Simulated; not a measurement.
**Telling polymorphs of BiPO₄ apart by ²⁰⁹Bi**

Method: Kohn–Sham DFT, PBE, plane waves and PAW, scalar-relativistic, 420 eV cutoff. Q(²⁰⁹Bi) = -516.0 mb, I = 9/2. The cells come from the COD, with the atoms relaxed (PBE, cell held). Calculated pressures reach 5 GPa in size in them. Spin–orbit coupling is left out, which moves gradients at and beside heavy atoms (Bi) by some per cent and at some sites by far more.

**Question.** A calculated ²⁰⁹Bi parameter set reads: |C_Q| = 124 MHz, η = 0.46. Which structure does it belong to?
A.
BiPO4
Space group P2_1/c (No. 14); a = 6.4764, b = 6.9408, c = 8.1774 Å, β = 126.61°.

| site | Wyckoff | site symmetry | x | y | z |
| --- | --- | --- | --- | --- | --- |
| Bi | 4e | 1 | 0.8058 | 0.1471 | 0.7173 |
| P | 4e | 1 | 0.3147 | 0.1620 | 0.7008 |
| O9 | 4e | 1 | 0.1825 | 0.0048 | 0.7414 |
| O13 | 4e | 1 | 0.1361 | 0.3419 | 0.6207 |
| O17 | 4e | 1 | 0.3521 | 0.1031 | 0.5346 |
| O21 | 4e | 1 | 0.5957 | 0.2044 | 0.8850 |
B.
BiPO4
```cif
data_BiPO4
_symmetry_space_group_name_H-M 'P2_1/m'
_symmetry_Int_Tables_number 11
_cell_length_a 4.7100
_cell_length_b 7.0600
_cell_length_c 4.8800
_cell_angle_alpha 90.000
_cell_angle_beta 96.300
_cell_angle_gamma 90.000
loop_
_atom_site_label
_atom_site_type_symbol
_atom_site_symmetry_multiplicity
_atom_site_Wyckoff_symbol
_atom_site_fract_x
_atom_site_fract_y
_atom_site_fract_z
Bi Bi 2 e 0.1570 0.7500 0.1366
P P 2 e 0.3208 0.2500 0.3704
O5 O 4 f 0.1813 0.4211 0.2064
O9 O 2 e 0.2596 0.2500 0.6778
O11 O 2 e 0.6491 0.2500 0.3782
```

**Answer.** B. BiPO4 in P2_1/m gives |C_Q| = 124 MHz, η = 0.46; there Bi has 8 O at 2.25–2.80 Å. BiPO4 in P2_1/c gives |C_Q| = 57.6 MHz, η = 0.58; there Bi has 8 O at 2.39–2.65 Å; also 1 O at 3.01 Å.

Time and hardware: of two timed runs behind this (inputs of 12 to 24 atoms), the shorter took 4.3 min of wall time and the longer 8.8 min, on one thread of Arm Neoverse V1. Launch command of the longer: `dft run input.yaml --threads 1 --pin off --max-ram 3072MiB --backend cpu --events-out ev --progress --plain --runs-dir out`. The hosts were shared, so the times are rough. The program was a development build.
